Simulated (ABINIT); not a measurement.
Runs of ABINIT 10.8.3 (patched build) on TaF3. It takes space group Pm-3m (No. 221, cubic). Conventional cell: a = 3.901 Å, b = 3.901 Å, c = 3.901 Å, α = 90.00°, β = 90.00°, γ = 90.00°. Around Ta (site symmetry m-3m) lie 6 F at 1.95 Å. Around F (site symmetry 4/mmm) lie 2 Ta at 1.95 Å. 

| task | level | potentials or basis | cell | cutoff (eV) | cell freedom (optcell) | optimiser (ionmov) | cutoff smearing ecutsm (Ha) | force stop (Ha/bohr) | gap on the mesh (eV) | pressure (GPa) | relaxed volume (Å³/atom) |
| --- | --- | --- | --- | --- | --- | --- | --- | --- | --- | --- | --- |
| single point | PBE | PseudoDojo NC SR PBE v0.4.1 standard | as given | 1143 | - | - | - | - | none | 24.7 | - |
| relaxation of cell and atoms | LDA | PseudoDojo NC SR LDA v0.4.1 standard | relaxed | 1143 | 2 | 2 | 0.5 | 2e-05 | none | 0.0 | 16.17 |
| relaxation of cell and atoms | PBE | PseudoDojo NC SR PBE v0.4.1 standard | relaxed | 1143 | 2 | 2 | 0.5 | 2e-05 | none | 0.0 | 17.46 |
| single point | WC | PseudoDojo NC SR PBEsol v0.4.1 standard | as given | 980 | - | - | - | - | none | (a) | - |
| single point | PBEsol | PseudoDojo NC SR PBEsol v0.4 stringent | as given | 1687 | - | - | - | - | none | (b) | - |

Alike in all rows: no spin polarisation; k mesh 5 × 5 × 5; smearing fermi-dirac 0.05 eV.

Task: Estimate the missing entries.

Result: (a) 18.5; (b) 19.3.

Caveats: so large a pressure means that the cell lies far from this level's equilibrium, or that cutoff or potentials fall short (some runs); the volume moved by over 15 % (some runs); the volume moved by +18 % from the deposited cell, more than functionals usually miss (some runs); the potentials were made for another functional, which shifts forces and pressure (some runs).

A k mesh can miss the band edges, and the runs leave out spin-orbit coupling on Ta.

A gap of «none» marks a metal or a gap under the smearing width.

Not every run made on this cell is shown here.

Wall times with 4 atoms in the input: WC single point, 31 s; PBE single point, 63 s; PBEsol single point, 2.8 min; LDA cell relaxation, 4.6 min; PBE cell relaxation, 6.4 min. They ran on one thread of various Arm Neoverse and Intel Xeon processors. Launch command: `abinit run.abi > log 2>&1`. Each time covers all that its run computed. The hosts were shared, so the times are rough.
